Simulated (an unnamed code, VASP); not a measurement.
# NiH in VASP and in the unnamed code

Contents of INCAR:

```
  PREC = Accurate
  ENCUT = 520
  EDIFF = 1E-6
  ISMEAR = 0
  SIGMA = 0.15
  LREAL = F
  LASPH = T
  NELM = 100
  ALGO = Normal
  ISIF = 2
  LWAVE = F
  LCHARG = T
  GGA = PS
  LELF = T
  LVHAR = T
  NBANDS = 12
```

Contents of KPOINTS:

```
Automatic mesh
0
Gamma
  22 22 22
```

File POSCAR:

```
NiH
1.0
    0.0000000000      1.7927044646      1.8386712457
    1.7927044646      0.0000000000      1.8386712457
    1.7927044646      1.7927044646      0.0000000000
Ni H
1 1
Direct
    0.0000000000      0.0000000000      0.0000000000
    0.5000000000      0.5000000000      0.5000000000
```

Input for the unnamed code:

```yaml
crystal:
  lattice:
    - [0.0, 1.7927044646, 1.8386712457]
    - [1.7927044646, 0.0, 1.8386712457]
    - [1.7927044646, 1.7927044646, 0.0]
  atoms:
    - { symbol: Ni, position: [0.0, 0.0, 0.0] }
    - { symbol: H, position: [0.5, 0.5, 0.5] }
basis:
  ecutwfc: 420
kpoints:
  mp_grid: { grid: [22, 22, 22] }
hamiltonian:
  xc: pbesol
scf:
  occupations: { method: gaussian, width: 0.15 }
output:
  forces: true
  stress: true
  eigenvalues: true
```

Change from the starting cell: strain -0.025 along x and y, +0.000 along z, atoms carried along.

Alike in both runs: task single point; functional PBEsol; k mesh 22 × 22 × 22; occupations gaussian, width 0.15 eV; no spin polarisation.

|  | VASP | unnamed code |
| --- | --- | --- |
| version | VASP 6.6.1 | unnamed code |
| potentials or method | VASP PAW PBE potentials, release 64 (Ni, H) | scalar-relativistic, plane waves, PAW |
| plane-wave cutoff (eV) | 520 | 420 |
| valence electrons in the cell | 11 | 19 |

```tsv
	VASP	unnamed code	unnamed code less VASP
gap on the k mesh at the Fermi level (eV)	none	none	-
pressure (GPa)	11.3	11.3	-0.05
largest component of the traceless stress (GPa)	2.96	2.95	-0.010
```

A gap of «none» marks a metal or a gap that the smearing closes. With one functional, cell and mesh, what is left measures potentials, basis and numerics. The two sets of potentials don't hold the same shells in valence.

Caveats: the PAW data sets were made with another functional, which shifts forces and pressure a little (VASP). Spin polarisation is off, so any magnetic state and its effect on volume and gap are missing.
